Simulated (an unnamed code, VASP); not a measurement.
This is a calculation of Al3Cu for VASP 6.6.1.

The input INCAR:

```
  ALGO = Normal
  EDIFF = 1E-6
  ENCUT = 520
  GGA = PS
  ISIF = 2
  ISMEAR = -1
  LASPH = True
  LCHARG = False
  LREAL = False
  LWAVE = False
  NBANDS = 18
  NELM = 60
  PREC = Accurate
  SIGMA = 0.05
```

KPOINTS

```
k-points
0
Gamma
  10 10 4
```

The input POSCAR:

```
Al3Cu
1.0
    2.8328978017      0.0000000000      0.0000000000
    0.0000000000      2.8328978017      0.0000000000
    0.0000000000      0.0000000000      7.6607624569
Cu Al
1 3
Direct
    0.0000000000      0.0000000000      0.0000000000
    0.5000000000      0.5000000000      0.7738844900
    0.5000000000      0.5000000000      0.2261155100
    0.0000000000      0.0000000000      0.5000000000
```

Potentials or basis: VASP PAW PBE potentials, release 64 (Cu, Al).

Run with:

```console
$ cat potpaw_PBE.64/Cu/POTCAR potpaw_PBE.64/Al/POTCAR > POTCAR
$ mpirun -np 1 vasp_std > vasp.out
```

Question: Set up the same calculation for the unnamed code. Potentials there: all-electron LAPW, scalar-relativistic.

Answer: As run (the cutoff follows the program's own potentials):

File input.yaml:

```yaml
crystal:
  lattice:
    - [2.8328978017, 0.0, 0.0]
    - [0.0, 2.8328978017, 0.0]
    - [0.0, 0.0, 7.6607624569]
  atoms:
    - { symbol: Cu, position: [0.0, 0.0, 0.0] }
    - { symbol: Al, position: [0.5, 0.5, 0.77388449] }
    - { symbol: Al, position: [0.5, 0.5, 0.22611551] }
    - { symbol: Al, position: [0.0, 0.0, 0.5] }
kpoints:
  mp_grid: { grid: [10, 10, 4] }
scf:
  occupations: { method: fermi_dirac, width: 0.05 }
hamiltonian:
  xc: pbesol
  pseudopotentials: { kind: all_electron, lapw: { basis_error: 0.001 } }
output:
  forces: true
  stress: true
  eigenvalues: true
```

Potentials or basis: all-electron LAPW, scalar-relativistic.

Command:

```sh
$ dft run input.yaml --threads 2 --pin off --max-ram 8192MiB --backend cpu --events-out ev --progress --plain --runs-dir out
```

Both were run:

|  | VASP | unnamed code | unnamed code less VASP |
| --- | --- | --- | --- |
| gap on the k mesh at the Fermi level (eV) | none | none | - |
| pressure (GPa) | -4.0 | -4.5 | -0.46 |
| largest component of the traceless stress (GPa) | 0.62 | 0.62 | -0.003 |
| rms of the force components (eV/Å) | 0.107 | 0.115 | +0.0080 |

Atom by atom the forces differ by 0.008 eV/Å (rms over components). A gap of «none» marks a metal or a gap that the smearing closes. The unnamed code ran all-electron here, so the differences hold the error of VASP's frozen core and of both bases.

Caveats: the PAW data sets were made with another functional, which shifts forces and pressure a little (VASP).

How long it took:

- unnamed code: 18 s of wall time on 2 threads of an Arm Neoverse V1, started by `dft run input.yaml --threads 2 --pin off --max-ram 8192MiB --backend cpu --events-out ev --progress --plain --runs-dir out`.

Each run was timed once on a host shared with other jobs, which can slow it. A time includes anything else that the run computed. The unnamed code was a development build. These times show the scale of the cost.
